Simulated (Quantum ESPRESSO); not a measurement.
## ZrO2 under changes of volume

One of the cells (11.730 Å³/atom); the others are scaled copies at fixed shape and fractional positions:

```
Zr O
1.0
     5.14870    0.00000    0.00000
     0.00000    5.20230    0.00000
    -0.84776    0.00000    5.25516
Zr O
4 8
Direct
  0.27620 0.46030 0.70900
  0.72380 0.96030 0.79100
  0.72380 0.53970 0.29100
  0.27620 0.03970 0.20900
  0.06940 0.16850 0.84630
  0.93060 0.66850 0.65370
  0.93060 0.83150 0.15370
  0.06940 0.33150 0.34630
  0.44900 0.74410 0.97920
  0.55100 0.24410 0.52080
  0.55100 0.25590 0.02080
  0.44900 0.75590 0.47920
```

| Item | Value |
| --- | --- |
| Program | Quantum ESPRESSO 7.5 |
| Functional | PBE |
| Potentials or basis | SSSP 1.3 efficiency PBE |
| Cutoff | 748 eV |
| Density cutoff | 5987 eV |
| k mesh | 3 × 3 × 3 |
| Occupations | fermi-dirac, width 0.05 eV |
| Spin | no spin polarisation |

```tsv
volume (Å³/atom)	energy over the lowest point (meV/atom)	pressure (GPa)	gap on the mesh (eV)	largest force (eV/Å)
11.026	59.06	21.4	4.01	0.441
11.261	32.06	15.1	3.93	0.304
11.495	13.77	9.5	3.85	0.192
11.730	3.35	4.4	3.77	0.140
11.965	0.00	-0.2	3.69	0.182
12.199	3.05	-4.3	3.62	0.268
12.434	?	?	?	?
```

What does the run at 12.434 Å³/atom give?

Energy over the lowest point 11.87 meV/atom; pressure -8.1 GPa; gap on the mesh 3.55 eV; largest force 0.360 eV/Å.

Worked out: A Birch-Murnaghan fit of order 3 (a polynomial in V^(-2/3)) to the other rows has its minimum at 11.97 Å³/atom with B0 = V·E''(V) = 223 GPa and B' = 4.2 at fixed shape and positions, which overstates the stiffness. It gives 11.92 meV/atom at 12.434 Å³/atom, against the run's 11.87, and -dE/dV = -7.9 GPa, against -8.1. A straight line through the other rows of the gap, of slope -3.89 eV per unit of ln V, extrapolates to 3.54 eV, against the run's 3.55.

Energies are extrapolated to zero smearing.

Caveats: some runs use coarse meshes; an odd mesh through Γ misses points on the zone boundary, where band edges often lie. Spin-orbit coupling on Zr is left out.

Time and hardware: 7 timed runs behind this (PBE single point; inputs of 12 atoms) needed 61 to 73 s of wall time each (median 67 s), on 2 MPI ranks of Arm Neoverse V1. Launch command: `OMP_NUM_THREADS=1 mpirun -n 2 pw.x -nk 2 -in pw.in > pw.out`. The hosts were shared with other jobs.
